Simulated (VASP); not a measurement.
# CsBr (Pm-3m) in VASP: notebook

One crystal, CsBr, is run at these levels: PBE; tasks: single point.

Program: VASP 6.6.1. These are calculated values, not measurements. Logs are shortened: lines on timing, memory, paths and dates and some standing lists are left out, and cuts for length are marked.

### Step 1. The crystal as given

Symmetry: Pm-3m, No. 221, cubic system. The conventional cell has a = 4.326 Å, b = 4.326 Å, c = 4.326 Å, α = 90.00°, β = 90.00°, γ = 90.00°. Around Cs (site symmetry m-3m) lie 8 Br at 3.75 Å. Around Br (site symmetry m-3m) lie 8 Cs at 3.75 Å.

The cell comes from a database or a generator and needn't be the stable form of this composition.

### Step 2. Single point, PBE

INCAR

```
PREC = Accurate ; ENCUT = 600
EDIFF = 1E-6 ; ISMEAR = 0
SIGMA = 0.05 ; LREAL = False
LASPH = True ; NELM = 100
ALGO = Normal ; ISIF = 2
LWAVE = False ; LCHARG = False
GGA = PE ; NBANDS = 15
ADDGRID = False
```

KPOINTS

```
regular mesh
0
Gamma
  2 2 2
```

POSCAR

```
CsBr
1.0
    4.3256222200      0.0000000000      0.0000000000
    0.0000000000      4.3256222200      0.0000000000
    0.0000000000      0.0000000000      4.3256222200
Cs Br
1 1
Direct
    0.0000000000      0.0000000000      0.0000000000
    0.5000000000      0.5000000000      0.5000000000
```

Potentials or basis: VASP PAW PBE potentials, release 64 (Cs_sv, Br).

Command:

```console
> cat potpaw_PBE.64/Cs_sv/POTCAR potpaw_PBE.64/Br/POTCAR > POTCAR
> mpirun -np 1 vasp_std > vasp.out
```

OUTCAR:

```text
PREC = Accurate
   ENCUT = 600
   EDIFF = 1E-6
   ISMEAR = 0
   LREAL = False
   LASPH = True
   NELM = 100
   ISIF = 2
   GGA = PE

 Found      4 irreducible k-points:

 Following reciprocal coordinates:
            Coordinates               Weight
  0.000000  0.000000  0.000000      1.000000
  0.500000  0.000000  0.000000      3.000000
  0.500000  0.500000  0.000000      3.000000
  0.500000  0.500000  0.500000      1.000000
   k-points           NKPTS =      4   k-points in BZ     NKDIM =      4   number of bands    NBANDS=     15
   number of dos      NEDOS =    301   number of ions     NIONS =      2
   total plane-waves  NPLWV =  46656
   dimension x,y,z NGX =    36 NGY =   36 NGZ =   36
   dimension x,y,z NGXF=    72 NGYF=   72 NGZF=   72
   ions per type =               1   1
   NGX,Y,Z   is equivalent  to a cutoff of  13.84, 13.84, 13.84 a.u.
   NGXF,Y,Z  is equivalent  to a cutoff of  27.67, 27.67, 27.67 a.u.
 SYSTEM =  unknown system
   PREC   = accura    normal or accurate (medium, high low for compatibility)
   ISTART =      0    job   : 0-new  1-cont  2-samecut
   ICHARG =      2    charge: 1-file 2-atom 10-const
   ISPIN  =      1    spin polarized calculation?
   LNONCOLLINEAR =      F non collinear calculations
   LSORBIT =      F    spin-orbit coupling
   LASPH  =      T    aspherical Exc in radial PAW
   ENCUT  =  600.0 eV  44.10 Ry    6.64 a.u.   8.64  8.64  8.64*2*pi/ulx,y,z
   NELM   =    100;   NELMIN=  2; NELMDL= -5     # of ELM steps
   EDIFF  = 0.1E-05   stopping-criterion for ELM
   LREAL  =      F    real-space projection
   EDIFFG = 0.1E-04   stopping-criterion for IOM
   NSW    =      0    number of steps for IOM
   IBRION =     -1    ionic relax: 0-MD 1-quasi-New 2-CG
   NFREE  =      0    steps in history (QN), initial steepest desc. (CG)
   ISIF   =      2    stress and relaxation
   ISYM   =      2    0-nonsym 1-usesym 2-fastsym
   POTIM  = 0.5000    time-step for ionic-motion
   TEBEG  =    0.0;   TEEND  =   0.0 temperature during run
   PSTRESS=    0.0 pullay stress
   NELECT =      16.0000    total number of electrons
   NUPDOWN=      -1.0000    fix difference up-down
   EMIN   =  10.00;   EMAX   =-10.00  energy-range for DOS
   EFERMI =   0.00;   METHOD = LEGACY
   ISMEAR =     0;   SIGMA  =   0.05  broadening in eV -4-tet -1-fermi 0-gaus
   EFERMI_NEDOS =   21; number of points for ismear=-14 and -15
   IALGO  =     38    algorithm
   IMIX   =      4    mixing-type and parameters
     AMIX     =   0.40;   BMIX     =  1.00
     AMIX_MAG =   1.60;   BMIX_MAG =  1.00
  volume/ion in A,a.u.               =      40.47       273.09
  Fermi-wavevector in a.u.,A,eV,Ry     =   0.953673  1.802181 12.374397  0.909493
  Thomas-Fermi vector in A             =   2.082350
   LORBIT       =      0    0 simple, 1 ext, 2 COOP (PROOUT), +10 PAW based schemes
   GGA     = PE    functional components
   LHFCALC =     F    Hartree Fock is set to
   AEXX    =    0.0000 exact exchange contribution
   IVDW    =     0    specifies the selected vdW correction
   LEPSILON=     F    determine dielectric tensor
   LRPA    =     F    only Hartree local field effects (RPA)
 non-spin polarized calculation
 Gauss-broadening in eV      SIGMA  =   0.05
  energy-cutoff  :      600.00
  volume of cell :       80.94
 maximum number of plane-waves:      2730
 NGX is ok and might be reduce to    36
   NGX = 17   NGY = 17   NGZ = 17

 number of electron      16.0000003 magnetization

 Free energy of the ion-electron system (eV)
  ---------------------------------------------------
  ext. energy  EPLUGINS =         0.00000000
  ---------------------------------------------------
  free energy    TOTEN  =        -5.86708091 eV

  energy without entropy =       -5.86708091  energy(sigma->0) =       -5.86708091

 E-fermi :  -0.1146     XC(G=0):  -7.9247

 val. band max:       -0.3387189707   @ k =   0.5000   0.5000   0.0000
 cond. band min:       4.0151234193   @ k =   0.0000   0.0000   0.0000
 fundamental gap:      4.3538423901
 Fermi energy:        -0.1146399329

 k-point     1 :       0.0000    0.0000    0.0000
  band No.  band energies     occupation
      1     -20.2660      2.00000
      2     -12.6536      2.00000
      3      -6.8700      2.00000
      4      -6.8700      2.00000
      5      -6.8700      2.00000
      6      -0.3510      2.00000
      7      -0.3510      2.00000
      8      -0.3510      2.00000
      9       4.0151      0.00000
     10       4.5236      0.00000
     11       4.5236      0.00000
     12       8.5982      0.00000
     13       8.5982      0.00000
     14       8.5982      0.00000
     15      11.5960      0.00000

 k-point     2 :       0.5000    0.0000    0.0000
  band No.  band energies     occupation
      1     -20.2187      2.00000
      2     -12.6665      2.00000
      3      -7.2295      2.00000
      4      -6.7755      2.00000
      5      -6.7755      2.00000
      6      -1.6279      2.00000
      7      -0.5424      2.00000
      8      -0.5424      2.00000
      9       5.4860      0.00000
     10       6.7732      0.00000
     11       7.2266      0.00000
     12       7.9505      0.00000
     13       8.3546      0.00000
     14       8.3546      0.00000
     15       9.2765      0.00000

 k-point     3 :       0.5000    0.5000    0.0000
  band No.  band energies     occupation
      1     -20.1776      2.00000
      2     -12.5554      2.00000
      3      -7.4104      2.00000
      4      -7.4104      2.00000
      5      -6.7158      2.00000
      6      -0.9201      2.00000
      7      -0.9201      2.00000
      8      -0.3387      2.00000
      9       4.8269      0.00000
     10       5.0763      0.00000
     11       6.7774      0.00000
     12       6.7774      0.00000
     13      10.5298      0.00000
     14      10.5400      0.00000
     15      10.5400      0.00000

 k-point     4 :       0.5000    0.5000    0.5000
  band No.  band energies     occupation
      1     -20.1388      2.00000
      2     -12.4830      2.00000
      3      -7.2473      2.00000
      4      -7.2473      2.00000
      5      -7.2473      2.00000
      6      -1.4720      2.00000
      7      -1.4720      2.00000
      8      -1.4720      2.00000
      9       7.7949      0.00000
     10       7.7949      0.00000
     11       7.7949      0.00000
     12       8.6381      0.00000
     13       8.6381      0.00000
     14       8.6381      0.00000
     15      10.7166      0.00000

------------------------ aborting loop because EDIFF is reached ----------------------------------------

  FORCE on cell =-STRESS in cart. coord.  units (eV):
  Direction    XX          YY          ZZ          XY          YZ          ZX
  --------------------------------------------------------------------------------------
  -------------------------------------------------------------------------------------
  Total        0.7291614      0.7291614      0.7291614      0.0000000     -0.0000000      0.0000000
  in kB       14.4340602     14.4340602     14.4340602      0.0000000     -0.0000000      0.0000000
  external PRESSURE =      14.4340602 kB  Pullay stress =       0.0000000 kB

 VOLUME and BASIS-vectors are now :
 -----------------------------------------------------------------------------
  energy-cutoff  :      600.00
  volume of cell :       80.94
      direct lattice vectors                 reciprocal lattice vectors
     4.325622220  0.000000000  0.000000000     0.231180614  0.000000000  0.000000000
     0.000000000  4.325622220  0.000000000     0.000000000  0.231180614  0.000000000
     0.000000000  0.000000000  4.325622220     0.000000000  0.000000000  0.231180614

 POSITION                                       TOTAL-FORCE (eV/Angst)
 -----------------------------------------------------------------------------------
      0.00000      0.00000      0.00000         0.000000      0.000000      0.000000
      2.16281      2.16281      2.16281         0.000000      0.000000      0.000000
 -----------------------------------------------------------------------------------
    total drift:                                0.000000      0.000000      0.000000

  FREE ENERGIE OF THE ION-ELECTRON SYSTEM (eV)
  ---------------------------------------------------
  free  energy   TOTEN  =        -5.8670809077 eV

  energy  without entropy=       -5.8670809077  energy(sigma->0) =       -5.86708091
```

Wall time 11 s (1 thread of AMD EPYC 7R43 (Zen 3), shared host); peak memory 0.16 GiB.

The run converged, but some of its settings lie outside the range that counts as converged, so its numbers aren't taken as properties of the crystal.

Results:

| Property | Result |
| --- | --- |
| Free energy | -5.8671 eV |
| Pressure | 1.4 GPa |
| Band gap on the k mesh | 4.35 eV, indirect (least direct gap 4.37 eV) |

Caveat: the k mesh is coarse (spacing up to 0.73 Å⁻¹), so the values aren't converged; spin-orbit coupling is left out, which moves the levels of the heavy elements.

### Step 3. Single point, PBE

INCAR: that of step 2 with these lines changed.

```diff
@@ -1,2 +1,2 @@
-PREC = Accurate ; ENCUT = 600
+PREC = Accurate ; ENCUT = 300
 EDIFF = 1E-6 ; ISMEAR = 0
```

KPOINTS

```
regular mesh
0
Gamma
  3 3 3
```

POSCAR is that of step 2.

Potentials or basis: VASP PAW PBE potentials, release 64 (Cs_sv, Br).

Command:

```console
> cat potpaw_PBE.64/Cs_sv/POTCAR potpaw_PBE.64/Br/POTCAR > POTCAR
> mpirun -np 1 vasp_std > vasp.out
```

Wall time 4.7 s (1 thread of AMD EPYC 7R43 (Zen 3), shared host); peak memory 0.1 GiB.

The run converged, but some of its settings lie outside the range that counts as converged, so its numbers aren't taken as properties of the crystal.

Results:

| Property | Result |
| --- | --- |
| Free energy | -6.0071 eV |
| Pressure | 0.7 GPa |
| Band gap on the k mesh | 4.41 eV, direct |

Caveat: the k mesh is coarse (spacing up to 0.48 Å⁻¹), so the values aren't converged; spin-orbit coupling is left out, which moves the levels of the heavy elements.

### Step 4. Single point, PBE

INCAR: that of step 3 with these lines changed.

```diff
@@ -1,2 +1,2 @@
-PREC = Accurate ; ENCUT = 300
+PREC = Accurate ; ENCUT = 350
 EDIFF = 1E-6 ; ISMEAR = 0
```

KPOINTS is that of step 3.

POSCAR is that of step 3.

Command:

```console
> cat potpaw_PBE.64/Cs_sv/POTCAR potpaw_PBE.64/Br/POTCAR > POTCAR
> mpirun -np 1 vasp_std > vasp.out
```

It took 5.9 s on 1 thread of AMD EPYC 7R43 (Zen 3), shared host; peak memory 0.11 GiB.

These settings aren't checked as converged: the numbers below hold their error.

Results:

```
Free energy            : -6.0065 eV
Pressure               : 0.7 GPa
Band gap on the k mesh : 4.41 eV, direct
```

Caveat: the k mesh is coarse (spacing up to 0.48 Å⁻¹), so the values aren't converged; spin-orbit coupling is left out, which moves the levels of the heavy elements.

### Step 5. The reference run

An earlier run on the cell as given: functional PBE; potentials or basis VASP PAW PBE potentials, release 64 (Cs_sv, Br); cutoff 520 eV; k mesh 6 × 6 × 6; occupations fermi-dirac, width 0.05 eV; no spin polarisation.

- Pressure: 0.6 GPa
- Band gap on the k mesh: 4.41 eV, indirect (least direct gap 4.42 eV)
